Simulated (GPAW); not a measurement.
Runs of GPAW 26.7.0 on CuF2. The structure is tetragonal, space group P4/mmm (No. 123). Conventional cell: a = 3.747 Å, b = 3.747 Å, c = 3.607 Å, α = 90.00°, β = 90.00°, γ = 90.00°. Cu (site symmetry 4/mmm) is surrounded by 4 F at 1.87 Å. Around F (site symmetry mmm) lie 2 Cu at 1.87 Å. The cell comes from a database or a generator and needn't be the stable form of this composition.

```tsv
level	U	pressure (GPa)
PBEsol+U	Cu d U = 4 eV	(b)
PBEsol+U	Cu d U = 8 eV	-3.4
PBEsol+U	Cu d U = 1 eV	-2.9
PBEsol+U	Cu d U = 6 eV	-3.2
PBEsol	-	-2.8
PBEsol+U	Cu d U = 2 eV	-2.9
PBEsol+U	Cu d U = 3 eV	(a)
```

Alike in all rows: task band structure; potentials or basis PAW data sets generated in the run's folder for this functional, pw; no spin polarisation; cell as given; k mesh 7 × 7 × 7; cutoff (eV) 800; smearing fermi-dirac 0.05 eV.

Question: Fill in the values left out.

Answer: (a) -3.0; (b) -3.1.

Caveats: an odd number of electrons without spin polarisation forces a metal; a magnetic or distorted state may lie lower; the run has no spin polarisation; U without spin polarisation on a metal has little footing (some runs).

Not every run made on this cell is shown here.

Wall time of the runs with 3 atoms in the input: PBEsol band structure, 48 s; PBEsol+U band structure (6 runs), 48 to 49 s each. They ran on one thread of AMD EPYC 7R43 (Zen 3). The times give a sense of scale, and aren't a controlled comparison. The hosts were shared with other jobs, which can slow a run.
